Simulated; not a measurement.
**Two states of FeAgO$_{2}$**

```
Fe O Ag
1.0
     3.07037    0.00000    0.00000
    -1.53518    2.65902    0.00000
     0.00000    0.00000   12.52294
Fe O Ag
2 4 2
Cartesian
  0.0000 0.0000 0.0000
  0.0000 0.0000 6.2615
  -0.0002 1.7728 1.0432
  1.5350 0.8863 7.3046
  -0.0002 1.7728 5.2183
  1.5352 0.8865 11.4798
  -0.0002 1.7728 3.1307
  1.5350 0.8863 9.3922
```

The numbers come from plane-wave PAW DFT: PBE, 420 eV, 9×9×2 Γ-centred k points, fermi-dirac occupations (width 0.1 eV). Nothing was relaxed.

State A: Fe1 up, Fe2 up (collinear spin). State B: Fe1 up, Fe2 down (collinear spin).

Q: Which state is lower, and how do they differ?

A: State B is lower by 4.8 meV an atom at zero smearing; in free energy at this smearing B lies -3.7 meV an atom from A. So small a gap isn't resolved on this mesh where a state is a metal.

```
state  free energy (meV/atom)  largest moment in a small sphere (μB)  net moment (μB/cell)           gap on mesh (eV)  pressure (GPa)  largest force (eV/Å)
    A                     3.7                                   3.64                  9.22                      metal            -0.9                  0.14
    B                     0.0                                   3.64                  0.00  0.03 (under the smearing)            -1.0                  0.14
```

Origin: a database entry at a rescaled volume. Caveats: semilocal functionals often miss the gap of such magnets.

Of two timed runs behind this (inputs of 8 atoms), the shorter took 2.7 min of wall time and the longer 3.4 min, on one thread (processor not recorded). The program was a development build.
